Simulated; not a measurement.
Relax this structure to zero stress and force, keeping its symmetry:

```
Li Rh
1.0
     0.00000    2.98141    2.98141
     2.98141    0.00000    2.98141
     2.98141    2.98141    0.00000
Li Rh
3 1
Direct
  0.25000 0.25000 0.25000
  0.75000 0.75000 0.75000
  0.50000 0.50000 0.50000
  0.00000 0.00000 0.00000
```

Computed with an electronic-structure code, DFT PBE, scalar-relativistic, plane waves, PAW.

Cutoff 420 eV; k points 12×12×12 on the computed 4-atom cell (Γ-centred); Gaussian smearing, width 0.10 eV; no spin polarisation.

Task: What does it relax to?

Result: The volume goes up by 0.40 Å³/atom to 13.65 Å³/atom, and the energy falls by 1.6 meV/atom. Final structure:
```
Li Rh
1.0
     0.00000    3.01080    3.01080
     3.01080    0.00000    3.01080
     3.01080    3.01080    0.00000
Li Rh
3 1
Cartesian
  1.5054 1.5054 1.5054
  4.5162 4.5162 4.5162
  3.0108 3.0108 3.0108
  0.0000 0.0000 0.0000
```

Cost: 1 run of about 0.19 core-minutes, on Intel Xeon Platinum 8375C (Ice Lake) (shared hosts).